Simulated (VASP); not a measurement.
## SiO2: single point with PBE

Crystal: SiO2.

```xyz
6
Lattice="0.0037 3.6292 3.6826 3.6292 0.0037 3.6826 3.6756 3.6756 -0.0426" Properties=species:S:1:pos:R:3 pbc="T T T"
Si    3.5490    3.6897    3.6849
Si    5.4459    5.5866    5.4682
O     4.7478    4.3878    4.5766
O     4.6420    2.8288    2.8457
O     2.6903    2.7698    4.5979
O     2.6776    4.4899    2.6248
```

The cell isn't the ideal one: strained and moved within a subgroup.

| Property | Result |
| --- | --- |
| Program | VASP 6.6.1 |
| Task | single point |
| Functional | PBE |
| Potentials or basis | VASP PAW PBE potentials, release 64 (Si, O) |
| Cutoff | 520 eV |
| k mesh | 6 × 6 × 6 |
| Occupations | gaussian, width 0.02 eV |
| Spin | no spin polarisation |
| Dipole correction | no |
| Further INCAR settings | ALGO = Fast; EDIFF = 1e-07; NBANDS = 25 |

The pressure is 7.0 GPa and the largest force is 3.479 eV/Å. The band gap on the k mesh is 4.84 eV, indirect (least direct gap 4.85 eV).

Forces in eV/Å, atoms in the order of the input:
```
Si   3.086  1.275 -0.978
Si  -1.275 -3.086  0.978
O   -1.914  1.914  0.000
O   -0.521 -0.879 -1.181
O   -0.254  0.254  0.000
O    0.879  0.521  1.181
```

Stress tensor (GPa, compression positive):
```
 6.30  1.37 -2.88
 1.37  6.30 -2.88
-2.88 -2.88  8.36
```

Levels at points of the mesh, in eV from the valence-band top:
```tsv
k point	band 13	band 14	band 15	band 16	band 17	band 18	band 19	band 20
(0.00, 0.00, 0.00)	-2.08	-0.45	-0.12	-0.01	4.84	7.80	8.08	8.79
(0.50, 0.00, 0.00)	-2.05	-1.62	-1.05	-0.14	6.76	7.82	7.91	9.47
(0.50, 0.50, 0.00)	-1.69	-1.60	-1.05	-0.65	7.32	7.95	9.05	10.11
(0.00, 0.00, 0.50)	-2.38	-1.08	-0.64	0.00	6.81	7.51	8.83	8.88
(0.50, 0.00, 0.50)	-2.01	-1.34	-1.21	-0.48	7.38	7.72	9.43	9.55
(0.50, 0.50, 0.50)	-1.70	-1.69	-1.30	-0.36	7.17	7.25	8.02	9.51
```

Wall time 110 s on 1 thread of AMD EPYC 9R45 96-Core Processor (Zen 5), with other jobs on the host, peak memory 0.28 GiB.

Caveat: forces of over 1 eV/Å show positions far from the minimum, so gaps and moduli don't describe the material at rest. A k mesh can miss the band edges.
